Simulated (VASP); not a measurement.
The system is MoW.

```xyz
2
Lattice="1.5793 -2.2343 0.0000 1.5793 2.2343 0.0000 0.0000 0.0000 4.4866" Properties=species:S:1:pos:R:3 pbc="T T T"
W     1.5793    0.0000    2.2433
Mo    0.0000    0.0000    0.0000
```

The cell comes from a database or a generator and needn't be the stable form of this composition.

- Program: VASP 6.6.1
- Task: single point
- Functional: PBE
- Potentials or basis: VASP PAW PBE potentials, release 64 (W_sv, Mo_sv)
- Cutoff: 520 eV
- k mesh: 10 × 10 × 6
- Occupations: fermi-dirac, width 0.05 eV
- Spin: no spin polarisation

On this cell: pressure 3.2 GPa; largest force under 0.003 eV/Å; band gap on the k mesh none (metal or under the smearing width).

The same run follows on a disturbed copy (atoms moved at random, drawn with an rms of 0.05 Å):

```
W Mo
1.0
     1.57928   -2.23430    0.00000
     1.57928    2.23430    0.00000
     0.00000    0.00000    4.48659
W Mo
1 1
Direct
  0.50761 0.51712 0.50637
  0.00711 0.00345 0.01141
```

**Question.** What changes?

**Answer.** The energy (extrapolated to zero smearing) moves by +3.9 meV/atom; pressure 3.3 GPa; largest force 0.402 eV/Å; band gap on the k mesh none (metal or under the smearing width).

Forces on the atoms (eV/Å):
```
W   -0.104 -0.195  0.335
Mo   0.104  0.195 -0.335
```

Stress tensor (GPa, compression positive):
```
 4.19  0.00 -0.04
 0.00  3.21 -0.09
-0.04 -0.09  2.45
```

Timing: of two timed runs behind this (PBE single point; inputs of 2 atoms), the shorter took 79 s of wall time and the longer 2.7 min, on one MPI rank of Intel Xeon Platinum 8375C (Ice Lake). Launch command: `mpirun -np 1 vasp_std > vasp.out`. The hosts were shared with other jobs, which can slow a run.
